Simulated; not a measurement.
A crystal relaxed with r2SCAN+rVV10 has space group Pnma (No. 62) and a = 9.571 Å, b = 3.087 Å, c = 5.318 Å.

```json
{"atom": "O", "site": "4c", "x": "0.3792", "y": "0.2500", "z": "0.9202"}
{"atom": "Xx", "site": "4c", "x": "0.9529", "y": "0.2500", "z": "0.8081"}
{"atom": "Xx", "site": "4c", "x": "0.2388", "y": "0.2500", "z": "0.8453"}
```

r2SCAN gives an indirect gap of 3.40 eV, from Γ to Z; the least direct gap is 3.48 eV at Γ–Z (0.90 of the way from Γ). With HSE06 the valence top lies at Γ and the conduction bottom at Z, 5.54 eV higher; the smallest vertical gap, at Γ–Z (0.90 of the way from Γ), is 5.63 eV. PBE gives an indirect gap of 2.63 eV, from Γ to Z; the least direct gap is 2.72 eV at Γ–Z (0.90 of the way from Γ). Meshes: r2SCAN 4×8×6, HSE06 2×6×4, PBE 4×8×6. r2SCAN's ε∞ is 2.2, 1.6 and 1.9 along x, y and z.

Question: Which element is Xx?
A. H
B. Br
C. I
D. F

Answer: D. Xx is F: OF2 (Pnma) from a database of computed structures. O has 2 F at 1.40 Å; F has 1 O at 1.40 Å.

Calculated for a static, non-magnetic cell.

The meshes of the hybrids are coarse, so their gaps aren't converged to the digits shown.

For a response run the program warns that the ground state's bands aren't all converged, so ε∞ carries an extra error.

Cost: 7 timed runs behind this (inputs of 12 atoms) took 9.1 to 60 s of wall time each (median 34 s), on one NVIDIA H100 GPU, with 2 threads of AMD EPYC 7R13 (Zen 3). For example: r2SCAN single point, 9.1 s; PBE band structure, 11 s; r2SCAN+rVV10 relaxation, 34 s; HSE06 single point, 60 s. The times give a sense of scale, and aren't a controlled comparison. The hosts were shared, and the program was a development build.
